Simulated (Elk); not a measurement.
# Where the states of TbCd lie

```cif
data_structure
_symmetry_space_group_name_H-M 'P 1'
_symmetry_Int_Tables_number 1
_cell_length_a 3.7415
_cell_length_b 3.7415
_cell_length_c 3.7415
_cell_angle_alpha 90.000
_cell_angle_beta 90.000
_cell_angle_gamma 90.000
_cell_volume 52.38
loop_
_atom_site_label
_atom_site_type_symbol
_atom_site_fract_x
_atom_site_fract_y
_atom_site_fract_z
_atom_site_occupancy
Tb1 Tb 0.50000 0.50000 0.50000 1
Cd1 Cd 0.00000 0.00000 0.00000 1
```

The runs use the primitive cell with vectors (3.741, 0.000, 0.000), (0.000, 3.741, 0.000), (0.000, 0.000, 3.741) Å, to which the k mesh refers.

Structure from Materials Project entry mp-721 (possibly hypothetical), not relaxed further.

Semilocal functionals without a Hubbard term describe localised f shells poorly; where the shell is localised, the real material differs.

Runs of this kind can end on a higher state of the open shell or of the magnetic order, so this needn't be the ground state of the method.

No spin–orbit coupling, which matters for the heavy atoms here.

Method: DFT, PBE, all-electron APW+lo, Dirac cores, scalar-relativistic bands (Elk 11.2.3 with local patches).

The runs use a Γ-centred 8×8×8 k mesh, Fermi–Dirac smearing of 0.0272 eV, R·Kmax = 8 on the mean sphere radius, lmax = 10, spin-polarised from start moments Tb1 up, ending with a cell moment of 5.95 μB; no run of a second program bears this one out, and levels, gaps and moments can depend on Elk's basis and start.

States per eV and cell, averaged over 0.6 eV, from -9.0 to 6.4 eV, with energies (bin centres) from the Fermi level; empty bins are left out. The partial columns, the largest 4 alone, are parts inside the muffin-tin spheres by angular momentum, or the part between the spheres (interstitial), summed over atoms of an element and both spins.

| E (eV) | spin-up | spin-down | Tb f | Cd d | interstitial | Tb d |
| --- | --- | --- | --- | --- | --- | --- |
| -8.8 | 5.38 | 5.23 | 0.01 | 10.04 | 0.50 | 0.03 |
| -8.2 | 3.27 | 3.41 | 0.00 | 6.36 | 0.28 | 0.01 |
| -7.1 | 0.01 | 0.00 | 0.00 | 0.00 | 0.00 | 0.00 |
| -6.5 | 0.07 | 0.03 | 0.00 | 0.00 | 0.05 | 0.00 |
| -5.9 | 0.13 | 0.10 | 0.00 | 0.00 | 0.13 | 0.00 |
| -5.3 | 0.19 | 0.15 | 0.00 | 0.00 | 0.18 | 0.00 |
| -4.8 | 0.38 | 0.23 | 0.08 | 0.01 | 0.28 | 0.01 |
| -4.2 | 6.15 | 0.39 | 5.69 | 0.02 | 0.44 | 0.04 |
| -3.6 | 6.72 | 0.57 | 6.16 | 0.03 | 0.55 | 0.10 |
| -3.0 | 0.22 | 0.21 | 0.03 | 0.01 | 0.19 | 0.05 |
| -2.4 | 0.18 | 0.13 | 0.01 | 0.00 | 0.17 | 0.03 |
| -1.9 | 0.36 | 0.21 | 0.01 | 0.01 | 0.32 | 0.07 |
| -1.3 | 0.85 | 0.69 | 0.06 | 0.03 | 0.82 | 0.26 |
| -0.7 | 0.59 | 0.95 | 0.23 | 0.03 | 0.71 | 0.26 |
| -0.1 | 1.01 | 4.00 | 3.49 | 0.04 | 0.80 | 0.41 |
| 0.5 | 0.55 | 8.03 | 7.02 | 0.04 | 0.81 | 0.48 |
| 1.0 | 0.93 | 1.61 | 0.97 | 0.04 | 0.70 | 0.66 |
| 1.6 | 1.09 | 0.67 | 0.05 | 0.04 | 0.71 | 0.73 |
| 2.2 | 0.85 | 1.21 | 0.09 | 0.04 | 0.79 | 0.86 |
| 2.8 | 1.06 | 0.94 | 0.05 | 0.06 | 0.73 | 0.93 |
| 3.3 | 0.88 | 0.77 | 0.03 | 0.06 | 0.56 | 0.83 |
| 3.9 | 0.42 | 1.03 | 0.02 | 0.06 | 0.48 | 0.77 |
| 4.5 | 0.45 | 0.57 | 0.02 | 0.03 | 0.32 | 0.51 |
| 5.1 | 0.94 | 0.42 | 0.02 | 0.02 | 0.37 | 0.71 |
| 5.7 | 0.73 | 0.60 | 0.03 | 0.02 | 0.34 | 0.71 |
| 6.2 | 0.81 | 0.84 | 0.03 | 0.03 | 0.43 | 0.84 |

Which of the resolved shells contributes most within 0.3 eV of the Fermi level?

Tb f, with 78 % of all states there; Tb d follows with 7 %.

Where is the centre of the filled Tb f states between -15 eV and the top of the filled states?

-3.31 eV from the Fermi level.

The Elk run behind this (2 atoms in its input) took 2.9 min (wall time) on one thread (processor not recorded).
